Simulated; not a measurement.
Runs of the program on Ga. It takes space group Cmce (No. 64, orthorhombic). The conventional cell has a = 4.523 Å, b = 7.661 Å, c = 4.524 Å, α = 90.00°, β = 90.00°, γ = 90.00°. Ga (site symmetry m) has 7 Ga at 2.48 to 2.79 Å as nearest neighbours.

```tsv
task	level	potentials or basis	cutoff (eV)	basis error allowed	pressure (GPa)	V0 of scaled cells (Å³/atom)	B0 (GPa)	largest force (eV/Å)
band structure	PBE	all-electron LAPW, scalar-relativistic	287	0.002 eV/atom	(b)	-	-	0.10
equation of state	r2SCAN	all-electron LAPW, scalar-relativistic	-	0.002 eV/atom	-	19.18	(c)	-
equation of state	PBEsol	all-electron LAPW, scalar-relativistic	-	0.001 eV/atom	-	19.06	61	-
band structure	PBEsol	all-electron LAPW, scalar-relativistic	287	0.002 eV/atom	-1.5	-	-	0.12
band structure	LDA	all-electron LAPW, scalar-relativistic	288	0.002 eV/atom	(a)	-	-	0.14
band structure	PBEsol	all-electron LAPW, non-relativistic	287	0.002 eV/atom	-1.1	-	-	0.15
single point	PBEsol	all-electron LAPW, scalar-relativistic	311	0.001 eV/atom	-1.6	-	-	0.12
band structure	r2SCAN	all-electron LAPW, scalar-relativistic	287	0.002 eV/atom	-1.3	-	-	0.14
band structure	PBEsol	all-electron LAPW, inner shells corrected to Dirac's equation	287	0.002 eV/atom	-1.5	-	-	0.12
band structure	PBEsol	all-electron PAW datasets made for the crystal	300	-	-1.6	-	-	0.12
```

Alike in all rows: no spin polarisation; cell as given; k mesh 7 × 7 × 6; smearing fermi-dirac 0.05 eV.

Q: Fill in the values left out.

A: (a) -3.6; (b) 1.9; (c) 63.

Caveats: the cell was scaled at fixed shape and fractional positions, which overstates the stiffness of a crystal with free parameters, most of all of layers and chains (some runs); relativity is left out, which matters for the heavier elements (some runs).

Not every run made on this cell is shown here.

Wall times with 4 atoms in the input: PBEsol single point, 16 s; PBEsol band structure (4 runs), 20 to 39 s each; LDA band structure, 39 s; PBE band structure, 39 s; r2SCAN band structure, 46 s; PBEsol equation of state, 1.8 min; r2SCAN equation of state, 4.3 min. They ran on 2 threads of various Arm Neoverse and Intel Xeon processors. This isn't a like-for-like benchmark. The hosts were shared, and the program was a development build.
